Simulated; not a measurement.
# Mo2C (P-3m1): a series of runs

Runs on Mo2C. Level: r2SCAN. Tasks: band structure, single point, equation of state.

Program: an electronic-structure code. These are calculated values, not measurements. Logs are shortened: lines on timing, memory, paths and dates and some standing lists are left out, and cuts for length are marked.

## Step 1: The structure

The structure is trigonal, space group P-3m1 (No. 164). Conventional cell: a = 3.056 Å, b = 3.056 Å, c = 4.639 Å, α = 90.00°, β = 90.00°, γ = 120.00°. Around Mo (site symmetry 3m) lie 3 C at 2.11 Å. C (site symmetry -3m) has 6 Mo at 2.11 Å as nearest neighbours.

The cell comes from a database or a generator and needn't be the stable form of this composition.

## Step 2: Band structure, r2SCAN

input.yaml

```yaml
crystal:
  lattice:
    - [3.0560497016, 0.0, 0.0]
    - [-1.5280248508, 2.6466166768, 0.0]
    - [0.0, 0.0, 4.63895685]
  atoms:
    - { symbol: Mo, position: [0.6666666667, 0.3333333333, 0.75023157] }
    - { symbol: Mo, position: [0.3333333333, 0.6666666667, 0.24976843] }
    - { symbol: C, position: [0.0, 0.0, 0.5] }
hamiltonian:
  xc: r2scan
  pseudopotentials: { kind: paw }
kpoints:
  mp_grid: { grid: [10, 10, 6] }
  band_path:
    path:
      - [[0.0, 0.0, 0.0], [0.5, 0.0, 0.0], [0.3333333333, 0.3333333333, 0.0], [0.0, 0.0, 0.0], [0.0, 0.0, 0.5], [0.5, 0.0, 0.5], [0.3333333333, 0.3333333333, 0.5], [0.0, 0.0, 0.5]]
      - [[0.5, 0.0, 0.5], [0.5, 0.0, 0.0]]
      - [[0.3333333333, 0.3333333333, 0.0], [0.3333333333, 0.3333333333, 0.5]]
    npoints: 14
scf:
  occupations: { method: fermi_dirac, width: 0.05 }
  n_extra_bands: 7
output:
  forces: true
  stress: true
  eigenvalues: true
  fatbands: false
  write_density: true
  write_potential: true
  elf: true
  volumetric_format: npy
```

Potentials or basis: built-in PAW.

The run is started by

```
> dft run input.yaml --threads 2 --pin off --max-ram 5632MiB --backend cpu --events-out ev --progress --plain --runs-dir out
```

The program printed:

```text
Warning: RAYON_NUM_THREADS=2 ignored (pool sized by the plan → 2); use --threads N
scf.n_extra_bands = 7 over 16 filled bands (N_el = 32.0): the run solves 23 bands
Engine: dft, x86_64-unknown-linux-gnu
Pseudopotentials: kind: paw
Pseudopotential: Mo, paw, valence charge 14, recommended cutoff 500 eV (meta_gga), Mo.paw
Pseudopotential: C, paw, valence charge 4, recommended cutoff 500 eV (meta_gga), C.paw
Functional definition: r2SCAN
  parameter k0 = 0.174
  parameter k1 = 0.065
  parameter a1 = 4.9479
  exchange = r2scan_x(k0 = k0, k1 = k1, a1 = a1)
  correlation = r2scan_c
Crystal: 3 atoms, lattice volume = 37.521 Å³
Basis set: ecut = 500 eV, 953 PW (Γ), exchange–correlation on 96×96×144 points (64 copies of the dense FFT grid, shifted against one another)
Bands: 23, of which v1, the nominal top of the filled ones, is band 16 counted from 1 (15 counted from 0)
Symmetry: 12 space group operations
Space group: P-3m1 (ITA 164), of the structure as read, at distance tolerance 3.3e-5 Å
k-points: 72 of 600
Non-local potential: Mo, projectors of the file, l = 0: 3, l = 1: 2, l = 2: 2, l = 3: 1
Non-local potential: C, projectors of the file, l = 0: 2, l = 1: 2, l = 2: 1
PAW form: soft (Blöchl's): semilocal exchange-correlation on the pseudo side does not see the compensation charge
PAW frozen core: Mo, regenerated for the run's functional (the file was generated under x = pbe(κ = 0.804, μ = 0.2195149727645171), c = pbe(β = 0.06672455060314922))
PAW frozen core: C, regenerated for the run's functional (the file was generated under x = pbe(κ = 0.804, μ = 0.2195149727645171), c = pbe(β = 0.06672455060314922))
PAW one-centre angular grid: Mo, 590 points (default); XC on 160 Gauss nodes
PAW one-centre angular grid: C, 302 points (default); XC on 239 of its mesh's 2573 points in the sphere
Initial density: superposition of atomic densities (neutral atoms: chi_scale 0, normalization atom), corrected by the library's trained network
Initial wavefunctions: pseudopotential atomic-orbital guess
Functional: x = r2scan, c = r2scan; τ floored in thin density (d = 2e-4 eV/Å³)
SCF iter   1: F=—  HF=-10187.033958 eV  |F-HF|=—  |Δ(HF+E_count)|=         —  Δρ=9.67e-3  dr2=1.74e-2  dr2_τ=1.49e-1  ethr=1.77e-3  ⟨swp⟩=5.9  Hψ=7801  notcnv=0  defer=7
preconditioner: auto → none  [metal: Δε(μ)=0.025 eV  Ē_g=8.517 eV  σ=0.050 eV  W_gap=0.13  n_scr=8 (ndim 8)  ℏωp=24.2 eV  f_vac=0.000  D(μ)=2.11/eV (n_scr^D=22)  sad-step TF]
SCF iter   2: F=—  HF=-10187.058962 eV  |F-HF|=—  |Δ(HF+E_count)|=   2.50e-2  Δρ=5.76e-3  dr2=6.12e-3  dr2_τ=2.47e-4  ethr=5.43e-5  ⟨swp⟩=2.0  Hψ=3248  notcnv=0  defer=64
SCF iter   3: F=—  HF=-10187.060257 eV  |F-HF|=—  |Δ(HF+E_count)|=   1.30e-3  Δρ=1.24e-3  dr2=6.50e-4  dr2_τ=6.27e-5  ethr=1.91e-5  ⟨swp⟩=2.0  Hψ=2967  notcnv=0  defer=64
SCF iter   4: F=—  HF=-10187.060173 eV  |F-HF|=—  |Δ(HF+E_count)|=   8.37e-5  Δρ=5.16e-4  dr2=1.25e-4  dr2_τ=1.93e-5  ethr=2.03e-6  ⟨swp⟩=2.0  Hψ=2179  notcnv=0  defer=64
SCF iter   5: F=—  HF=-10187.060181 eV  |F-HF|=—  |Δ(HF+E_count)|=   7.74e-6  Δρ=2.75e-4  dr2=5.37e-5  dr2_τ=3.90e-6  ethr=3.91e-7  ⟨swp⟩=2.0  Hψ=2183  notcnv=0  defer=64
SCF iter   6: F=—  HF=-10187.060176 eV  |F-HF|=—  |Δ(HF+E_count)|=   5.12e-6  Δρ=1.04e-4  dr2=2.80e-6  dr2_τ=1.90e-7  ethr=1.68e-7  ⟨swp⟩=2.0  Hψ=2004  notcnv=0  defer=64
SCF iter   7: F=—  HF=-10187.060178 eV  |F-HF|=—  |Δ(HF+E_count)|=   2.12e-6  Δρ=3.22e-5  dr2=2.52e-7  dr2_τ=9.14e-9  ethr=8.76e-9  ⟨swp⟩=2.0  Hψ=2110  notcnv=0  defer=64
SCF iter   8: F=-10187.060179 eV  HF=-10187.060178 eV  |F-HF|=9.09e-9  |Δ(HF+E_count)|=   2.92e-7  Δρ=5.69e-6  dr2=6.26e-9  dr2_τ=4.98e-10  ethr=3.13e-10  ⟨swp⟩=12.5  Hψ=10290  notcnv=0
SCF 1 converged in 8 iterations: F = -10187.060179 eV  dr2 = 6.26e-9
NSCF: frozen V_eff on 129 k-points
SCF converged after 8 iterations
Free energy (F): -10187.060179 eV
Harris-Foulkes:  -10187.060178 eV  (|F-HF|=9.09e-9)
Internal energy: -10187.043807 eV  (E = F + TS)
E sigma→0 (E₀):  -10187.051993 eV
Entropy (-TS):   -0.016371 eV (-5.457 meV/atom)
Fermi energy:    19.873617 eV
--- Per-component energies (eV) ---
  E_band       = -141.425111
  E_kinetic    = 969.567541
  E_local      = -1735.845743  (includes V_loc(G=0)·N_el)
  E_nonlocal   = 310.028997
  E_hartree    = 575.290029
  E_xc         = -405.065791
  E_vxc        = -578.827569  (∫ρ·V_xc dr)
  E_paw        = -6534.344042  (= ΣΔE_a)
  E_vpaw       = -294.302869  (= ΣTr[D̂ρ^β])
  E_aug_tail   = 0.000003  (compensation charges beyond the density's cutoff)
  E_vtau       = 37.374204  (kinetic-family band-sum trace: ∫τ·v_τ [+ j·A + Jᵃ·Aᵃ] dr)
  E_ewald      = -3366.207619
  E_core_change = -0.467181  (= ΣΔE_core)
  E_smearing   = -0.016371  (= −TS)
  E_closure    = 0.000000  (closes the sum)
  Σ components = -10187.060179   (vs F -10187.060179, Δ=0.00e0)
--- Forces (eV/Å), atoms counted from 1 ---
  atom   1  Mo     0.00000000    -0.00000000     0.05194830
  atom   2  Mo     0.00000000     0.00000000    -0.05194830
  atom   3  C      0.00000000    -0.00000000     0.00000000
  max |Σ_I F_I| component: 7.40e-17 eV/Å
--- Stress (GPa, compression-positive) ---
       -0.832137       0.000000       0.000000
       -0.000000      -0.832137      -0.000000
        0.000000      -0.000000       0.820334
  P = ⅓ Tr σ = -0.2813 GPa (-2.813 kbar)
--- Band table (eV; the first three rows and the last of 72) ---
  k-point 0: bands = ["-43.7255", "-43.5443", "-17.5773", "-16.8092", "-16.8092", "-16.6541", "-16.6541", "-16.4927", "5.9567", "12.3092", "14.5742", "14.5742", "17.0892", "18.5949", "18.6135", "18.6135", "18.7666", "18.7666", "20.4823", "20.4823", "21.9856", "27.0498", "27.0498"]
  k-point 1: bands = ["-43.7136", "-43.5565", "-17.5096", "-16.7989", "-16.7989", "-16.6646", "-16.6646", "-16.5689", "6.0561", "12.2414", "14.4846", "14.4846", "17.0707", "18.3127", "18.3419", "18.3419", "19.0953", "19.0953", "20.8430", "20.8430", "22.4855", "26.5168", "26.5168"]
  k-point 2: bands = ["-43.6810", "-43.5898", "-17.3234", "-16.7719", "-16.7707", "-16.7707", "-16.6930", "-16.6930", "6.2668", "12.0768", "14.3282", "14.3282", "17.0767", "17.8836", "17.9287", "17.9287", "19.9437", "19.9437", "21.2992", "21.2992", "23.3375", "25.4705", "25.4705"]
  k-point 71: bands = ["-43.5594", "-43.5578", "-17.3878", "-17.3731", "-17.1668", "-17.0994", "-16.6771", "-16.6747", "7.1586", "13.1481", "13.3052", "14.5172", "17.2244", "17.4954", "17.5712", "19.2076", "20.1151", "20.9597", "22.8433", "23.3331", "25.0339", "25.4764", "27.8261"]
```

bands.tsv:

```text
# k_distance	band_0	band_1	band_2	band_3	band_4	band_5	band_6	band_7	band_8	band_9	band_10	band_11	band_12	band_13	band_14	band_15	band_16	band_17	band_18	band_19	band_20	band_21	band_22
[... 147 lines left out ...]
8.420923	-63.430972	-63.430972	-37.233000	-37.233000	-37.094219	-36.975304	-36.554293	-36.554293	-12.697715	-6.651202	-6.651202	-5.306722	-2.799005	-2.353542	-2.353542	-0.338508	0.556866	0.556866	3.283996	3.283996	5.227127	5.763758	8.025145
8.469296	-63.430969	-63.430969	-37.238823	-37.238823	-37.080133	-36.989653	-36.548024	-36.548024	-12.694367	-6.665567	-6.665567	-5.317705	-2.735120	-2.313893	-2.313893	-0.434110	0.512519	0.512519	3.339961	3.339961	5.345668	5.667347	7.934046
8.517669	-63.430967	-63.430967	-37.240771	-37.240771	-37.074209	-36.995668	-36.545921	-36.545921	-12.693229	-6.670406	-6.670406	-5.321398	-2.712432	-2.300249	-2.300249	-0.467438	0.497274	0.497274	3.359290	3.359290	5.408078	5.612346	7.903027
```

rho_z.tsv:

```text
# z_ang	rho[e/angstrom^3]
# format = dft-planar-average/11
# lattice	3.056049702	0.000000000	0.000000000
# lattice	-1.528024851	2.646616677	0.000000000
# lattice	0.000000000	0.000000000	4.638956850
# sites	3
# site	42	1.528024851	0.882205559	3.480291881
# site	42	0.000000000	1.764411118	1.158664969
# site	6	0.000000000	0.000000000	2.319478425
0.000000	2.613385e-1
0.128860	2.726827e-1
0.257720	3.131636e-1
0.386580	4.039716e-1
0.515440	5.640807e-1
0.644300	7.853512e-1
[... 28 lines left out ...]
4.381237	3.131636e-1
4.510097	2.726827e-1
```

Wall time 5.1 s (2 threads of AMD EPYC 7R43 (Zen 3), shared host); peak memory 0.5 GiB.

What came out:

```
Free energy            : -10187.0602 eV
Pressure               : -0.3 GPa
Largest force          : 0.052 eV/Å
Band gap on the k mesh : none (metal or under the smearing width)
```

Forces in eV/Å, atoms in the order of the input:
```
Mo   0.000  0.000  0.052
Mo   0.000  0.000 -0.052
C    0.000  0.000  0.000
```

Levels at the corners of the path, in eV from the Fermi level:
| point | band 13 | band 14 | band 15 | band 16 | band 17 | band 18 | band 19 | band 20 |
| --- | --- | --- | --- | --- | --- | --- | --- | --- |
| Γ | -2.78 | -1.28 | -1.26 | -1.26 | -1.11 | -1.11 | 0.61 | 0.61 |
| M | -4.98 | -2.89 | -1.38 | 1.24 | 2.03 | 2.63 | 2.69 | 3.02 |
| K | -3.89 | -3.22 | -3.22 | 1.60 | 1.60 | 1.97 | 2.07 | 2.07 |
| Γ | -2.78 | -1.28 | -1.26 | -1.26 | -1.11 | -1.11 | 0.61 | 0.61 |
| A | -2.75 | -2.20 | -2.11 | -2.11 | 0.73 | 0.73 | 1.42 | 1.42 |
| L | -3.71 | -2.02 | -1.65 | -0.45 | 0.71 | 1.63 | 2.15 | 2.75 |
| H | -2.71 | -2.30 | -2.30 | -0.47 | 0.50 | 0.50 | 3.36 | 3.36 |
| A | -2.75 | -2.20 | -2.11 | -2.11 | 0.73 | 0.73 | 1.42 | 1.42 |
| L | -3.71 | -2.02 | -1.65 | -0.45 | 0.71 | 1.63 | 2.15 | 2.75 |
| M | -4.98 | -2.89 | -1.38 | 1.24 | 2.03 | 2.63 | 2.69 | 3.02 |
| K | -3.89 | -3.22 | -3.22 | 1.60 | 1.60 | 1.97 | 2.07 | 2.07 |
| H | -2.71 | -2.30 | -2.30 | -0.47 | 0.50 | 0.50 | 3.36 | 3.36 |

Caveat: the PAW data sets come from PBE, with cores solved anew for the run's functional, which leaves a small shift of forces and pressure.

## Step 3: Single point, r2SCAN, 11.76 Å³/atom (volume scaled by 0.94)

input.yaml

```yaml
crystal:
  lattice:
    - [2.9936638352, 0.0, 0.0]
    - [-1.4968319176, 2.5925889317, 0.0]
    - [0.0, 0.0, 4.5442576892]
  atoms:
    - { symbol: Mo, position: [0.6666666667, 0.3333333333, 0.75023157] }
    - { symbol: Mo, position: [0.3333333333, 0.6666666667, 0.24976843] }
    - { symbol: C, position: [0.0, 0.0, 0.5] }
hamiltonian:
  xc: r2scan
  pseudopotentials: { kind: paw }
kpoints:
  mp_grid: { grid: [10, 10, 6] }
scf:
  occupations: { method: fermi_dirac, width: 0.05 }
output:
  forces: true
  stress: true
  eigenvalues: true
  write_density: true
  write_potential: true
  elf: true
  volumetric_format: npy
```

Potentials or basis: built-in PAW.

The run is started by

```
> dft run input.yaml --threads 2 --pin off --max-ram 5632MiB --backend cpu --events-out ev --progress --plain --runs-dir out
```

Run time: 3.4 s. Hardware: 2 threads of AMD EPYC 7R43 (Zen 3), shared host; peak memory 0.5 GiB.

The run converged. Its results:

```yaml
Free_energy: -10186.9185 eV
Pressure: 21.6 GPa
Largest_force: 0.734 eV/Å
Band_gap_on_the_k_mesh: none (metal or under the smearing width)
```

Caveat: the PAW data sets come from PBE, with cores solved anew for the run's functional, which leaves a small shift of forces and pressure.

## Step 4: Single point, r2SCAN, 12.01 Å³/atom (volume scaled by 0.96)

input.yaml: that of step 3 with these lines changed.

```diff
@@ -2,5 +2,5 @@
   lattice:
-    - [2.9936638352, 0.0, 0.0]
-    - [-1.4968319176, 2.5925889317, 0.0]
-    - [0.0, 0.0, 4.5442576892]
+    - [3.0147466695, 0.0, 0.0]
+    - [-1.5073733348, 2.6108472018, 0.0]
+    - [0.0, 0.0, 4.5762605583]
   atoms:
```

The run is started by

```
> dft run input.yaml --threads 2 --pin off --max-ram 5632MiB --backend cpu --events-out ev --progress --plain --runs-dir out
```

Wall time 3.4 s (2 threads of AMD EPYC 7R43 (Zen 3), shared host); peak memory 0.49 GiB.

It converged, with:

```yaml
Free_energy: -10187.0004 eV
Pressure: 13.5 GPa
Largest_force: 0.488 eV/Å
Band_gap_on_the_k_mesh: none (metal or under the smearing width)
```

Caveat: the PAW data sets come from PBE, with cores solved anew for the run's functional, which leaves a small shift of forces and pressure.

## Step 5: Single point, r2SCAN, 12.26 Å³/atom (volume scaled by 0.98)

input.yaml: that of step 4 with these lines changed.

```diff
@@ -2,5 +2,5 @@
   lattice:
-    - [3.0147466695, 0.0, 0.0]
-    - [-1.5073733348, 2.6108472018, 0.0]
-    - [0.0, 0.0, 4.5762605583]
+    - [3.0355386829, 0.0, 0.0]
+    - [-1.5177693415, 2.6288536136, 0.0]
+    - [0.0, 0.0, 4.6078219733]
   atoms:
@@ -20,5 +20 @@
   eigenvalues: true
-  write_density: true
-  write_potential: true
-  elf: true
-  volumetric_format: npy
```

The run is started by

```
> dft run input.yaml --threads 2 --pin off --max-ram 5632MiB --backend cpu --events-out ev --progress --plain --runs-dir out
```

Wall time 3 s (2 threads of AMD EPYC 7R43 (Zen 3), shared host); peak memory 0.5 GiB.

The run converged. Its results:

| Quantity | Value |
| --- | --- |
| Free energy | -10187.0465 eV |
| Pressure | 6.3 GPa |
| Largest force | 0.262 eV/Å |
| Band gap on the k mesh | none (metal or under the smearing width) |

Caveat: the PAW data sets come from PBE, with cores solved anew for the run's functional, which leaves a small shift of forces and pressure.

## Step 6: Single point, r2SCAN, 12.51 Å³/atom

input.yaml: that of step 5 with these lines changed.

```diff
@@ -2,5 +2,5 @@
   lattice:
-    - [3.0355386829, 0.0, 0.0]
-    - [-1.5177693415, 2.6288536136, 0.0]
-    - [0.0, 0.0, 4.6078219733]
+    - [3.0560497016, 0.0, 0.0]
+    - [-1.5280248508, 2.6466166768, 0.0]
+    - [0.0, 0.0, 4.63895685]
   atoms:
@@ -20 +20,5 @@
   eigenvalues: true
+  write_density: true
+  write_potential: true
+  elf: true
+  volumetric_format: npy
```

Potentials or basis: built-in PAW.

The run is started by

```
> dft run input.yaml --threads 2 --pin off --max-ram 5632MiB --backend cpu --events-out ev --progress --plain --runs-dir out
```

Wall time 3.6 s (2 threads of AMD EPYC 7R43 (Zen 3), shared host); peak memory 0.5 GiB.

The run converged. Its results:

```yaml
Free_energy: -10187.0602 eV
Pressure: -0.3 GPa
Largest_force: 0.052 eV/Å
Band_gap_on_the_k_mesh: none (metal or under the smearing width)
```

Caveat: the PAW data sets come from PBE, with cores solved anew for the run's functional, which leaves a small shift of forces and pressure.

## Step 7: Single point, r2SCAN, 12.76 Å³/atom (volume scaled by 1.02)

input.yaml: that of step 6 with these lines changed.

```diff
@@ -2,5 +2,5 @@
   lattice:
-    - [3.0560497016, 0.0, 0.0]
-    - [-1.5280248508, 2.6466166768, 0.0]
-    - [0.0, 0.0, 4.63895685]
+    - [3.0762890312, 0.0, 0.0]
+    - [-1.5381445156, 2.6641444504, 0.0]
+    - [0.0, 0.0, 4.6696793139]
   atoms:
@@ -20,5 +20 @@
   eigenvalues: true
-  write_density: true
-  write_potential: true
-  elf: true
-  volumetric_format: npy
```

The run is started by

```
> dft run input.yaml --threads 2 --pin off --max-ram 5632MiB --backend cpu --events-out ev --progress --plain --runs-dir out
```

It took 2.9 s on 2 threads of AMD EPYC 7R43 (Zen 3), shared host; peak memory 0.5 GiB.

It converged, with:

```yaml
Free_energy: -10187.0448 eV
Pressure: -6.2 GPa
Largest_force: 0.142 eV/Å
Band_gap_on_the_k_mesh: none (metal or under the smearing width)
```

Caveat: the PAW data sets come from PBE, with cores solved anew for the run's functional, which leaves a small shift of forces and pressure.

## Step 8: Single point, r2SCAN, 13.01 Å³/atom (volume scaled by 1.04)

input.yaml: that of step 7 with these lines changed.

```diff
@@ -2,5 +2,5 @@
   lattice:
-    - [3.0762890312, 0.0, 0.0]
-    - [-1.5381445156, 2.6641444504, 0.0]
-    - [0.0, 0.0, 4.6696793139]
+    - [3.0962654937, 0.0, 0.0]
+    - [-1.5481327469, 2.6814445744, 0.0]
+    - [0.0, 0.0, 4.7000027565]
   atoms:
@@ -20 +20,5 @@
   eigenvalues: true
+  write_density: true
+  write_potential: true
+  elf: true
+  volumetric_format: npy
```

The run is started by

```
> dft run input.yaml --threads 2 --pin off --max-ram 5632MiB --backend cpu --events-out ev --progress --plain --runs-dir out
```

It took 3.7 s on 2 threads of AMD EPYC 7R43 (Zen 3), shared host; peak memory 0.48 GiB.

It converged, with:

```
Free energy            : -10187.0034 eV
Pressure               : -11.5 GPa
Largest force          : 0.322 eV/Å
Band gap on the k mesh : none (metal or under the smearing width)
```

Caveat: the PAW data sets come from PBE, with cores solved anew for the run's functional, which leaves a small shift of forces and pressure.

## Step 9: Single point, r2SCAN, 13.26 Å³/atom (volume scaled by 1.06)

input.yaml: that of step 8 with these lines changed.

```diff
@@ -2,5 +2,5 @@
   lattice:
-    - [3.0962654937, 0.0, 0.0]
-    - [-1.5481327469, 2.6814445744, 0.0]
-    - [0.0, 0.0, 4.7000027565]
+    - [3.1159874617, 0.0, 0.0]
+    - [-1.5579937309, 2.6985242997, 0.0]
+    - [0.0, 0.0, 4.7299398869]
   atoms:
@@ -20,5 +20 @@
   eigenvalues: true
-  write_density: true
-  write_potential: true
-  elf: true
-  volumetric_format: npy
```

Potentials or basis: built-in PAW.

The run is started by

```
> dft run input.yaml --threads 2 --pin off --max-ram 5632MiB --backend cpu --events-out ev --progress --plain --runs-dir out
```

It took 2.8 s on 2 threads of AMD EPYC 7R43 (Zen 3), shared host; peak memory 0.5 GiB.

It converged, with:

| Quantity | Value |
| --- | --- |
| Free energy | -10186.9384 eV |
| Pressure | -16.2 GPa |
| Largest force | 0.488 eV/Å |
| Band gap on the k mesh | none (metal or under the smearing width) |

Caveat: the PAW data sets come from PBE, with cores solved anew for the run's functional, which leaves a small shift of forces and pressure.

## Step 10: Equation of state, r2SCAN

Potentials or basis: built-in PAW.

No new run: the results of the series are fitted here.

What came out:

| Property | Result |
| --- | --- |
| Equilibrium volume | 12.50 Å³/atom |
| Bulk modulus at fixed shape and positions | 311 GPa |
| Pressure derivative of the bulk modulus | 4.3 |

Energy against volume, from the lowest point:
```csv
volume (Å³/atom),energy (meV/atom)
11.757,47.23
12.007,19.92
12.257,4.57
12.507,0.00
12.757,5.12
13.007,18.94
13.257,40.61
```

Caveat: the cell was scaled at fixed shape and fractional positions, which overstates the stiffness of a crystal with free parameters, most of all of layers and chains; the PAW data sets were made with another functional, which shifts forces and pressure a little.
